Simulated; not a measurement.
# Ta with Hf: from mixing energies to a miscibility estimate

Theory: DFT r2SCAN, scalar-relativistic, plane waves, PAW. Run with 500 eV cutoff, 14×14×14 k-mesh, Gaussian smearing of 0.10 eV, no spin polarisation.

Reference structure (relaxed):

```xyz
3
Lattice="0.0000 0.0000 -3.3047 -3.3047 0.0000 0.0000 1.6523 4.9570 1.6523" Properties=species:S:1:pos:R:3 pbc="T T T"
Ta   -1.6523    1.6523   -1.6523
Ta    0.0000    0.0000    0.0000
Ta    0.0000    3.3047    0.0000
```

Hf takes some of the 3 Ta sites (atoms counted from 1 above); cell and atoms relax within the symmetry of each ordered start. Mixing energies are taken at zero smearing, per mixed site, over the two end members in this structure (Im-3m (229); 18.04 and 22.14 Å³/atom), which needn't be the usual structure of either.

Spin-orbit coupling is left out, which matters for the bands and energies of heavy elements.

The lowest cell of each fraction:

| x(Hf) | sites with Hf | ΔH (meV/site) |
| --- | --- | --- |
| 0.333 | 1 | 28.0 |
| 0.667 | 2 3 | 48.8 |

Q: Read these as a regular solution, ΔH = Ω x(1 − x). What Ω does each fraction give, and does one Ω describe them?

A:
```csv
x(Hf),x(1 − x),Ω (meV),ideal entropy (k_B/site)
0.333,0.2222,126,0.637
0.667,0.2222,220,0.637
```

A least-squares fit gives Ω = 173 meV. The values spread by 94 meV, so the parabola is a rough summary: ordered cells differ in their arrangement as well as their fraction, and the curve can be lopsided.

Q: What does that say about mixing at finite temperature?

A: Ω > 0 means a miscibility gap at low temperature. With ideal entropy the free energy Ωx(1 − x) + k_BT[x ln x + (1 − x) ln(1 − x)] loses its double well at T_c = Ω/2k_B = 1000 K. At 1000 K the spinodal, x(1 − x) = k_BT/2Ω, lies at x = 0.48 and 0.52. The end members differ by 7.1 % in mean lattice spacing, so strain energy is a likely large part of Ω. The estimate takes small ordered cells for a random alloy and leaves out vibrations, short-range order, melting and other structures, so it gives a scale, not a phase diagram.

Cost: 4 runs of about 23 core-minutes in all, on Intel Xeon Platinum 8259CL (Skylake/Cascade Lake) (shared hosts).